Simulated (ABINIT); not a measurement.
## NbC (Niobocarbide): band structure with LDA

The system is NbC (Niobocarbide).

```
CELL_PARAMETERS angstrom
0.00000 2.23455 2.23455
2.23455 0.00000 2.23455
2.23455 2.23455 0.00000
ATOMIC_POSITIONS crystal
Nb 0.00000 0.00000 0.00000
C 0.50000 0.50000 0.50000
```

* Program: ABINIT 10.8.3 (patched build)
* Task: band structure
* Functional: LDA
* Potentials or basis: PseudoDojo NC SR LDA v0.4.1 standard
* Cutoff: 1116 eV
* k mesh: 10 × 10 × 10
* Occupations: fermi-dirac, width 0.05 eV
* Spin: no spin polarisation

```
Pressure                                              : -8.7 GPa
Band gap on the k mesh                                : none (metal or under the smearing width)
Valence electrons inside the program's atomic spheres : Nb 9.41; C 3.99
```

Levels at the corners of the path, in eV from the Fermi level:
```tsv
point	band 4	band 5	band 6	band 7	band 8	band 9	band 10	band 11	band 12	band 13
Γ	-31.29	-13.23	-1.27	-1.27	-1.27	-0.13	-0.13	-0.13	0.42	0.42
X	-31.59	-11.88	-4.13	-3.75	-1.22	-1.22	2.07	3.29	3.29	6.62
W	-31.60	-11.05	-4.57	-4.30	-4.30	1.60	1.60	3.30	5.26	5.54
K	-31.51	-11.14	-5.08	-4.12	-3.42	-0.24	2.54	3.48	5.66	6.00
Γ	-31.29	-13.23	-1.27	-1.27	-1.27	-0.13	-0.13	-0.13	0.42	0.42
L	-31.38	-9.49	-7.50	-5.06	-5.06	2.19	2.19	3.61	5.93	8.98
U	-31.51	-11.14	-5.08	-4.12	-3.42	-0.24	2.54	3.48	5.66	6.00
W	-31.60	-11.05	-4.57	-4.30	-4.30	1.60	1.60	3.30	5.26	5.54
L	-31.38	-9.49	-7.50	-5.06	-5.06	2.19	2.19	3.61	5.93	8.98
K	-31.51	-11.14	-5.08	-4.12	-3.42	-0.24	2.54	3.48	5.66	6.00
```

Run time: 110 s on 1 thread of Arm Neoverse V1, on a shared host, peak memory 0.13 GiB.
